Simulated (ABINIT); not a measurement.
# NaHg2 (P6/mmm) in ABINIT: reference runs

How does NaHg2 come out in PBE? The cell is run as given and disturbed.

All numbers are computed with ABINIT 10.8.3 (patched build); they aren't measurements. Logs are shortened: lines on timing, memory, paths and dates and some standing lists are left out, and cuts for length are marked. The log counts tension as positive stress, the text compression.

## Step 1: The crystal as given

Symmetry: P6/mmm, No. 191, hexagonal system. The conventional cell has a = 5.029 Å, b = 5.029 Å, c = 3.230 Å, α = 90.00°, β = 90.00°, γ = 120.00°. Hg (site symmetry -6m2) has 5 Hg at 2.90 to 3.23 Å and 6 Na at 3.32 Å as nearest neighbours. Na (site symmetry 6/mmm) is surrounded by 2 Na at 3.23 Å and 12 Hg at 3.32 Å.

## Step 2: Single point, PBE

run.abi reads:

```
# Pseudopotentials
pp_dirpath "./"
pseudos "Hg.GGA_PBE-JTH.xml, Na.GGA_PBE-JTH.xml"

# Structure
structure "poscar:POSCAR"
natom 3

# Plane-wave basis
ecut 40.0
pawecutdg 62.0
pawxcdev 0

# k points
kptopt 1
ngkpt 6 6 8
nshiftk 1
shiftk 0.0 0.0 0.0

# Exchange and correlation
ixc 11

# Bands and occupations
nband 21
occopt 3
tsmear 0.00183747

# SCF cycle
nstep 100
tolvrs 1.0e-9

# Output
iomode 3
prtwf 0
prtden 0
prteig 0
prtebands 0
```

POSCAR reads:

```
NaHg2
1.0
    5.0290000000      0.0000000000      0.0000000000
   -2.5145000000      4.3552417556      0.0000000000
    0.0000000000      0.0000000000      3.2304000000
Hg Na
2 1
Direct
    0.6666666667      0.3333333333      0.5000000000  Hg
    0.3333333333      0.6666666667      0.5000000000  Hg
    0.0000000000      0.0000000000      0.0000000000  Na
```

Potentials or basis: JTH PAW PBE v2.0.

Started as:

```bash
> abinit run.abi > log 2>&1
```

run.abo:

```text
.Version 10.8.3 of ABINIT
 Symmetries : space group P6/m m m (#191); Bravais hP (primitive hexag.)
================================================================================
 Values of the parameters that define the memory need of the present run
     intxc =       0    ionmov =       0      iscf =      17    lmnmax =      18
     lnmax =       6     mgfft =      60  mpssoang =       3    mqgrid =    3001
     natom =       3  nloc_mem =       2    nspden =       1   nspinor =       1
    nsppol =       1      nsym =      24    n1xccc =       1    ntypat =       2
    occopt =       3   xclevel =       2
       mpw =        5814          nfft =      129600          nkpt =          35
 PAW method is used; the additional fine FFT grid is defined by:
   mgfftf=        72    nfftf =    233280
================================================================================
================================================================================

--------------------------------------------------------------------------------
------------- Echo of variables that govern the present computation ------------
--------------------------------------------------------------------------------
 -outvars: echo values of preprocessed input variables --------
            acell      1.0000000000E+00  1.0000000000E+00  1.0000000000E+00 Bohr
              amu      2.00590000E+02  2.29897680E+01
             ecut      4.00000000E+01 Hartree
              ixc          11
         kptrlatt        6    0    0      0    6    0      0    0    8
          kptrlen      4.88365702E+01
            natom           3
            nband          21
            ngfft          60      60      36
          ngfftdg          72      72      45
             nkpt          35
            nstep         100
             nsym          24
           ntypat           2
           occopt           3
        pawecutdg      6.20000000E+01 Hartree
         pawxcdev           0
           prtden           0
        prtebands           0
           prteig           0
            prtwf           0
            rprim      9.5034326872E+00  0.0000000000E+00  0.0000000000E+00
                      -4.7517163436E+00  8.2302141302E+00  0.0000000000E+00
                       0.0000000000E+00  0.0000000000E+00  6.1045712771E+00
          spgroup         191
           tolvrs      1.00000000E-09
           tsmear      1.83747000E-03 Hartree
            typat      1  1  2
           useylm           1
           xangst      2.5145000000E+00  1.4517472519E+00  1.6152000000E+00
                       2.5445093208E-16  2.9034945037E+00  1.6152000000E+00
                       0.0000000000E+00  0.0000000000E+00  0.0000000000E+00
            xcart      4.7517163436E+00  2.7434047101E+00  3.0522856386E+00
                       4.8084257411E-16  5.4868094201E+00  3.0522856386E+00
                       0.0000000000E+00  0.0000000000E+00  0.0000000000E+00
             xred      6.6666666667E-01  3.3333333333E-01  5.0000000000E-01
                       3.3333333333E-01  6.6666666667E-01  5.0000000000E-01
                       0.0000000000E+00  0.0000000000E+00  0.0000000000E+00
            znucl       80.00000   11.00000

================================================================================

 chkinp: Checking input parameters for consistency.

================================================================================
== DATASET  1 ==================================================================

--- !DatasetInfo
iteration_state: {dtset: 1, }
dimensions: {natom: 3, nkpt: 35, mband: 21, nsppol: 1, nspinor: 1, nspden: 1, mpw: 5814, }
cutoff_energies: {ecut:  40.0, pawecutdg:  62.0, }
electrons: {nelect:   3.30000000E+01, charge:   0.00000000E+00, occopt:   3.00000000E+00, tsmear:   1.83747000E-03, }
meta: {optdriver: 0, ionmov: 0, optcell: 0, iscf: 17, paral_kgb: 0, }
...

 Exchange-correlation functional for the present dataset will be:
  GGA: Perdew-Burke-Ernzerhof functional - ixc=11
  J.P.Perdew, K.Burke, M.Ernzerhof, PRL 77, 3865 (1996)

 Real(R)+Recip(G) space primitive vectors, cartesian coordinates (Bohr,Bohr^-1):
 R(1)=  9.5034327  0.0000000  0.0000000  G(1)=  0.1052251  0.0607518  0.0000000
 R(2)= -4.7517163  8.2302141  0.0000000  G(2)=  0.0000000  0.1215035  0.0000000
 R(3)=  0.0000000  0.0000000  6.1045713  G(3)=  0.0000000  0.0000000  0.1638117
 Unit cell volume ucvol=  4.7747079E+02 bohr^3
 Angles (23,13,12)=  9.00000000E+01  9.00000000E+01  1.20000000E+02 degrees

 Coarse grid specifications (used for wave-functions):

 getcut: wavevector=  0.0000  0.0000  0.0000  ngfft=  60  60  36
         ecut(hartree)=     40.000   => boxcut(ratio)=   2.07134

 Fine grid specifications (used for densities):

 getcut: wavevector=  0.0000  0.0000  0.0000  ngfft=  72  72  45
         ecut(hartree)=     62.000   => boxcut(ratio)=   2.03346

--- Pseudopotential description ------------------------------------------------
- pspini: atom type   1  psp file is ./Hg.GGA_PBE-JTH.xml
 Pseudopotential format is: paw10
 basis_size (lnmax)=  6 (lmn_size= 18), orbitals=   0   0   1   1   2   2
 Spheres core radius: rc_sph= 2.40020299
 Shapefunction is SIN type: shapef(r)=[sin(pi*r/rshp)/(pi*r/rshp)]**2
 Radius for shape functions =  2.25617906
 Compensation charge density is not taken into account in XC energy/potential

- pspini: atom type   2  psp file is ./Na.GGA_PBE-JTH.xml
 Pseudopotential format is: paw10
 basis_size (lnmax)=  4 (lmn_size=  8), orbitals=   0   0   1   1
 Spheres core radius: rc_sph= 1.60198715
 Shapefunction is SIN type: shapef(r)=[sin(pi*r/rshp)/(pi*r/rshp)]**2
 Radius for shape functions =  1.40530451
 Compensation charge density is not taken into account in XC energy/potential

   3.42042193E+03                                ecore*ucvol(ha*bohr**3)
--------------------------------------------------------------------------------

================================================================================

--- !BeginCycle
iteration_state: {dtset: 1, }
solver: {iscf: 17, nstep: 100, nline: 4, wfoptalg: 10, }
tolerances: {tolvrs: 1.00E-09, }
...

     iter   Etot(hartree)      deltaE(h)  residm     nres2
 ETOT  1  -132.19153765881    -1.322E+02 4.094E-01 3.124E+01
 ETOT  2  -132.67584005964    -4.843E-01 2.829E-02 3.857E+01
 ETOT  3  -132.58905712019     8.678E-02 2.859E-02 8.610E+00
 ETOT  4  -132.57558223284     1.347E-02 3.963E-03 8.721E-02
 ETOT  5  -132.57740450665    -1.822E-03 2.453E-03 7.294E-02
 ETOT  6  -132.57742461679    -2.011E-05 1.098E-03 1.201E-02
 ETOT  7  -132.57757205125    -1.474E-04 1.810E-03 9.087E-02
 ETOT  8  -132.57742257447     1.495E-04 2.441E-03 1.733E-02
 ETOT  9  -132.57741373165     8.843E-06 1.763E-03 6.162E-04
 ETOT 10  -132.57741549613    -1.764E-06 1.276E-03 1.182E-04
 ETOT 11  -132.57741563243    -1.363E-07 6.393E-04 9.094E-05
 ETOT 12  -132.57741557438     5.805E-08 3.392E-04 4.817E-07
 ETOT 13  -132.57741559023    -1.585E-08 1.314E-04 2.259E-06
 ETOT 14  -132.57741558821     2.019E-09 5.843E-05 4.889E-07
 ETOT 15  -132.57741558794     2.682E-10 2.647E-05 3.192E-09
 ETOT 16  -132.57741558802    -7.739E-11 2.454E-05 1.335E-08
 ETOT 17  -132.57741558801     6.935E-12 1.918E-05 5.589E-09
 ETOT 18  -132.57741558801     4.633E-12 1.754E-05 1.488E-10

 At SCF step   18       nres2   =  1.49E-10 < tolvrs=  1.00E-09 =>converged.

 Cartesian components of stress tensor (hartree/bohr^3)
  sigma(1 1)= -1.05589460E-04  sigma(3 2)=  0.00000000E+00
  sigma(2 2)= -1.05589460E-04  sigma(3 1)=  0.00000000E+00
  sigma(3 3)= -7.14882996E-05  sigma(2 1)=  0.00000000E+00

--- !ResultsGS
iteration_state: {dtset: 1, }
comment   : Summary of ground state results
lattice_vectors:
- [  9.5034327,   0.0000000,   0.0000000, ]
- [ -4.7517163,   8.2302141,   0.0000000, ]
- [  0.0000000,   0.0000000,   6.1045713, ]
lattice_lengths: [   9.50343,    9.50343,    6.10457, ]
lattice_angles: [ 90.000,  90.000, 120.000, ] # degrees, (23, 13, 12)
lattice_volume:   4.7747079E+02
convergence: {deltae:  4.633E-12, res2:  1.488E-10, residm:  1.754E-05, diffor: null, }
etotal    :  -1.32577416E+02
entropy   :   0.00000000E+00
fermie    :   1.31926863E-01
cartesian_stress_tensor: # hartree/bohr^3
- [ -1.05589460E-04,   0.00000000E+00,   0.00000000E+00, ]
- [  0.00000000E+00,  -1.05589460E-04,   0.00000000E+00, ]
- [  0.00000000E+00,   0.00000000E+00,  -7.14882996E-05, ]
pressure_GPa:   2.7721E+00
xred      :
- [  6.6667E-01,   3.3333E-01,   5.0000E-01, Hg]
- [  3.3333E-01,   6.6667E-01,   5.0000E-01, Hg]
- [  0.0000E+00,   0.0000E+00,   0.0000E+00, Na]
cartesian_forces: # hartree/bohr
- [  3.77778614E-29,   2.18110585E-28,  -0.00000000E+00, ]
- [ -1.88889307E-29,  -2.07205055E-28,  -0.00000000E+00, ]
- [ -1.88889307E-29,  -1.09055292E-29,  -0.00000000E+00, ]
force_length_stats: {min:   2.18110585E-29, max:   2.21358067E-28, mean:   1.50411121E-28, }
...

 Integrated electronic density in atomic spheres:
 ------------------------------------------------
 Atom  Sphere_radius  Integrated_density
    1        2.40020          9.96875704
    2        2.40020          9.96875704
    3        1.60199          7.62201376

================================================================================

 ----iterations are completed or convergence reached----

 Mean square residual over all n,k,spin=   83.690E-09; max=  17.539E-06
 reduced coordinates (array xred) for    3 atoms
       0.666666666667      0.333333333333      0.500000000000
       0.333333333333      0.666666666667      0.500000000000
       0.000000000000      0.000000000000      0.000000000000
 rms dE/dt=  7.8246E-28; max dE/dt=  1.6156E-27; dE/dt below (all hartree)
    1      -0.000000000000     -0.000000000000      0.000000000000
    2       0.000000000000      0.000000000000      0.000000000000
    3       0.000000000000      0.000000000000      0.000000000000

 cartesian coordinates (angstrom) at end:
    1      2.51450000000000     1.45174725186667     1.61520000000000
    2      0.00000000000000     2.90349450373333     1.61520000000000
    3      0.00000000000000     0.00000000000000     0.00000000000000

 cartesian forces (hartree/bohr) at end:
    1      0.00000000000000     0.00000000000000    -0.00000000000000
    2     -0.00000000000000    -0.00000000000000    -0.00000000000000
    3     -0.00000000000000    -0.00000000000000    -0.00000000000000
 frms,max,avg= 1.0152495E-28 2.1811058E-28   0.000E+00  0.000E+00  0.000E+00 h/b

 cartesian forces (eV/Angstrom) at end:
    1      0.00000000000000     0.00000000000000    -0.00000000000000
    2     -0.00000000000000    -0.00000000000000    -0.00000000000000
    3     -0.00000000000000    -0.00000000000000    -0.00000000000000
 frms,max,avg= 5.2206229E-27 1.1215697E-26   0.000E+00  0.000E+00  0.000E+00 e/A
 length scales=  1.000000000000  1.000000000000  1.000000000000 bohr
              =  0.529177210544  0.529177210544  0.529177210544 angstroms
 Fermi (or HOMO) energy (hartree) =   0.13193   Average Vxc (hartree)=  -0.34329
 Eigenvalues (hartree) for nkpt=  35  k points:
 kpt#   1, nband= 21, wtk=  0.00347, kpt=  0.0000  0.0000  0.0000 (reduced coord)
  -1.80561   -0.77338   -0.77338   -0.77336   -0.17735   -0.16228   -0.14389   -0.14389
  -0.14226   -0.13285   -0.13285   -0.12837   -0.12837   -0.10734   -0.10734    0.12523
   0.17434    0.17434    0.26662    0.26662    0.27554
      occupation numbers for kpt#   1
   2.00000    2.00000    2.00000    2.00000    2.00000    2.00000    2.00000    2.00000
   2.00000    2.00000    2.00000    2.00000    2.00000    2.00000    2.00000    1.94914
   0.00000    0.00000    0.00000    0.00000    0.00000
 prteigrs : prtvol=0 or 1, do not print more k-points.

--- !EnergyTerms
iteration_state     : {dtset: 1, }
comment             : Components of total free energy in Hartree
kinetic             :  2.93728640406692E+01
hartree             :  3.06825798810655E+01
xc                  : -9.20530265006261E+00
Ewald energy        : -9.70903101539844E+01
psp_core            :  7.16362553827504E+00
local_psp           : -7.96163689013305E+01
PAW spherical_terms : -1.38843028623193E+01
internal            : -1.32577215107687E+02
'-kT*entropy'       : -2.14563700801601E-04
total_energy        : -1.32577429671388E+02
total_energy_eV     : -3.60761564628752E+03
...

--- !EnergyTermsDC
iteration_state     : {dtset: 1, }
comment             : '"Double-counting" decomposition of free energy'
band_energy         : -1.09004889951644E+01
Ewald energy        : -9.70903101539844E+01
psp_core            :  7.16362553827504E+00
xc_dc               : -2.84902098264013E+01
PAW spherical_terms : -3.25981758703193E+00
internal            : -1.32577201024307E+02
'-kT*entropy'       : -2.14563700801601E-04
total_energy_dc     : -1.32577415588008E+02
total_energy_dc_eV  : -3.60761526305922E+03
...

--- !EnergyTermsWithPAWCore
iteration_state     : {dtset: 1, }
comment             : 'Components of total free energy, including PAW core contributions'
Total energy        : -3.94078965334117E+04
Total energy DC     : -3.94078965193283E+04
Total energy (eV)   : -1.07234349371232E+06
Total energy DC (eV): -1.07234349332909E+06
...

 Cartesian components of stress tensor (hartree/bohr^3)
  sigma(1 1)= -1.05589460E-04  sigma(3 2)=  0.00000000E+00
  sigma(2 2)= -1.05589460E-04  sigma(3 1)=  0.00000000E+00
  sigma(3 3)= -7.14882996E-05  sigma(2 1)=  0.00000000E+00

-Cartesian components of stress tensor (GPa)         [Pressure=  2.7721E+00 GPa]
- sigma(1 1)= -3.10654918E+00  sigma(3 2)=  0.00000000E+00
- sigma(2 2)= -3.10654917E+00  sigma(3 1)=  0.00000000E+00
- sigma(3 3)= -2.10325839E+00  sigma(2 1)=  0.00000000E+00

== END DATASET(S) ==============================================================
================================================================================

 -outvars: echo values of variables after computation  --------
            acell      1.0000000000E+00  1.0000000000E+00  1.0000000000E+00 Bohr
           etotal     -1.3257741559E+02
            fcart      3.7777861422E-29  2.1811058461E-28 -0.0000000000E+00
                      -1.8888930711E-29 -2.0720505538E-28 -0.0000000000E+00
                      -1.8888930711E-29 -1.0905529231E-29 -0.0000000000E+00
            rprim      9.5034326872E+00  0.0000000000E+00  0.0000000000E+00
                      -4.7517163436E+00  8.2302141302E+00  0.0000000000E+00
                       0.0000000000E+00  0.0000000000E+00  6.1045712771E+00
           strten     -1.0558946030E-04 -1.0558946008E-04 -7.1488299586E-05
                       0.0000000000E+00  0.0000000000E+00  0.0000000000E+00
           xangst      2.5145000000E+00  1.4517472519E+00  1.6152000000E+00
                       2.5445093208E-16  2.9034945037E+00  1.6152000000E+00
                       0.0000000000E+00  0.0000000000E+00  0.0000000000E+00
             xred      6.6666666667E-01  3.3333333333E-01  5.0000000000E-01
                       3.3333333333E-01  6.6666666667E-01  5.0000000000E-01
                       0.0000000000E+00  0.0000000000E+00  0.0000000000E+00
 Calculation completed.
```

Run time: 2.6 min. Hardware: 1 thread of Intel Xeon 6975P-C (Granite Rapids), shared host; peak memory 0.3 GiB.

Results:

```
Free energy                                           : -3607.6153 eV
Pressure                                              : 2.8 GPa
Band gap on the k mesh                                : none (metal or under the smearing width)
Valence electrons inside the program's atomic spheres : Hg 9.97; Na 7.62
```

Stress tensor (GPa, compression positive):
```
3.11 0.00 0.00
0.00 3.11 0.00
0.00 0.00 2.10
```

Spin-orbit coupling is left out, which matters for the levels of Hg.

(Continued in part 2 of 2.)
